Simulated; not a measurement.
Fixed-spin-moment curve of Fe3RhN

All numbers below come from DFT PBE, scalar-relativistic, plane waves, PAW.

```yaml
crystal:
  lattice:
    - [3.83944, 0.00000, 0.00000]
    - [0.00000, 3.83944, 0.00000]
    - [0.00000, 0.00000, 3.83944]
  atoms:
    - { symbol: Fe, position: [0.00000, 0.50000, 0.50000] }
    - { symbol: Fe, position: [0.50000, 0.50000, 0.00000] }
    - { symbol: Fe, position: [0.50000, 0.00000, 0.50000] }
    - { symbol: Rh, position: [0.00000, 0.00000, 0.00000] }
    - { symbol: N, position: [0.50000, 0.50000, 0.50000] }
```

- plane-wave cutoff: 420 eV
- Γ-centred k-mesh: 10×10×10
- occupation rule: Gaussian smearing, 0.1 eV

The total moment of the cell is held at each value, at fixed atoms.

Site moments are spin moments in atom-centred spheres that scale with the neighbour distance.

```csv
held moment (μB/cell),E above lowest (meV/atom),P (GPa),site moments (μB)
0.00,213.7,-19.4,none over 0.05
2.50,173.2,-17.4,Fe +0.81 (×3)
5.00,86.5,-12.5,"Fe +1.52 (×3), Rh +0.28"
7.50,0.0,-5.0,"Fe +2.15 (×3), Rh +0.62"
10.00,42.8,6.3,"Fe +2.65 (×3), Rh +1.20, N +0.13"
12.50,663.8,28.8,"Fe +3.09 (×3), Rh +1.57, N +0.36"
15.00,1663.2,51.6,"Fe +3.41 (×3), Rh +1.94, N +0.68"
17.50,3261.3,79.1,"Fe +3.65 (×3), Rh +2.42, N +0.86"
20.00,5415.6,115.8,"Fe +3.88 (×3), Rh +2.89, N +1.03"
```

Cost: 9 runs of about 2.2 core-minutes in all, on AMD EPYC 7B13 (Zen 3) (shared hosts).